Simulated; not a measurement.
TiRh under changes of volume

One of the cells (14.955 Å³/atom); the others are scaled copies at fixed shape and fractional positions:

```
Rh Ti
1.0
     2.98800    0.00000    0.00000
     0.00000    2.98800    0.00000
     0.00000    0.00000    3.35000
Rh Ti
1 1
Direct
  0.00000 0.00000 0.00000
  0.50000 0.50000 0.50000
```

```yaml
Program: an electronic-structure code
Functional: r2SCAN
Potentials_or_basis: all-electron LAPW, scalar-relativistic
Cutoff: 264 eV (chosen from the basis error)
Basis_error_allowed: 0.001 eV/atom
k_mesh: 9 × 9 × 8
Occupations: fermi-dirac, width 0.05 eV
Spin: no spin polarisation
```

| volume (Å³/atom) | energy over the lowest point (meV/atom) | pressure (GPa) |
| --- | --- | --- |
| 14.057 | 20.95 | 10.6 |
| 14.356 | 6.03 | 5.5 |
| 14.656 | 0.00 | 1.0 |
| 14.955 | 1.98 | -3.0 |
| 15.254 | 11.14 | -6.7 |
| 15.553 | 26.74 | -9.9 |
| 15.852 | ? | ? |

Question: What does the run at 15.852 Å³/atom give?

Answer: Energy over the lowest point 48.10 meV/atom; pressure -12.8 GPa.

Worked out: A Birch-Murnaghan fit of order 3 (a polynomial in V^(-2/3)) to the other rows has its minimum at 14.73 Å³/atom with B0 = V·E''(V) = 205 GPa and B' = 4.3 at fixed shape and positions, which overstates the stiffness. It gives 48.14 meV/atom at 15.852 Å³/atom, against the run's 48.10, and -dE/dV = -12.9 GPa, against -12.8.

Energies are extrapolated to zero smearing.

Timing: 7 timed runs behind this (r2SCAN single point; inputs of 2 atoms) needed 20 to 21 s of wall time each (median 21 s), on one thread of Arm Neoverse V2. Launch command: `dft run input.yaml --threads 1 --pin off --max-ram 3072MiB --backend cpu --events-out ev --progress --plain --runs-dir out`. The hosts were shared, so the times are rough. The program was a development build.
